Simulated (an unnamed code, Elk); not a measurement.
# Core levels of TmZn

```xyz
2
Lattice="3.4937 0.0000 0.0000 0.0000 3.4937 0.0000 0.0000 0.0000 3.4937" Properties=species:S:1:pos:R:3 pbc="T T T"
Tm    0.0000    0.0000    0.0000
Zn    1.7469    1.7469    1.7469
```

Atom numbers follow the list: Tm1, Zn2.

The cell is the one relaxed in the Materials Project (mp-2316), not relaxed further here; entries there can be hypothetical.

Where the f shell is localised, expect the real compound to differ from this run without U.

Runs of this kind can end on a higher state of the open shell or of the magnetic order, so this needn't be the ground state of the method.

Theory: DFT, PBE, all-electron APW+lo, Dirac cores, scalar-relativistic bands in Elk 11.2.3 with local patches.

Numerical set-up: a Γ-centred 9×9×9 k mesh, Fermi–Dirac smearing of 0.0272 eV, R·Kmax = 8 on the mean sphere radius, lmax = 10, spin-polarised from start moments Tm1 up, ending with a cell moment of 1.29 μB; the unnamed code's LAPW agrees with Elk's plain run of this crystal in finding no gap and within 0.2 μB a magnetic atom in the moment (where the two part, Elk's levels and gaps are left out).

Levels are Kohn–Sham eigenvalues in eV below the Fermi level. Cores are solved by the Dirac equation on point nuclei, without Breit or QED terms; the bands are scalar-relativistic. These are initial-state values: measured binding energies are usually larger (except deep s levels of the heaviest atoms), while splittings and shifts carry over better.

Tm1 (sphere radius 2.80 bohr, 67.38 e inside): 1s 59217.9, 2s 9983.6, 2p1/2 9514.9, 2p3/2 8534.6, 3s 2242.6, 3p1/2 2036.6, 3p3/2 1829.59, 3d3/2 1478.51, 3d5/2 1433.28, 4s 440.40, 4p1/2 357.55, 4p3/2 310.77, 4d3/2 174.56, 4d5/2 166.04

Question: List the core levels of Zn2.

Answer: 1s 9520.4, 2s 1155.05, 2p1/2 1016.82, 2p3/2 992.95, 3s 126.14.

Question: What are the spin–orbit splittings of the core shells of Tm1?

Answer: 2p 980.3 eV, 3p 207.0 eV, 3d 45.2 eV, 4p 46.8 eV, 4d 8.5 eV.

Wall-clock with 2 atoms in the input: unnamed code, 96 s, on one thread (processor not recorded). Time covers all that its run computed. The unnamed code was a development build.
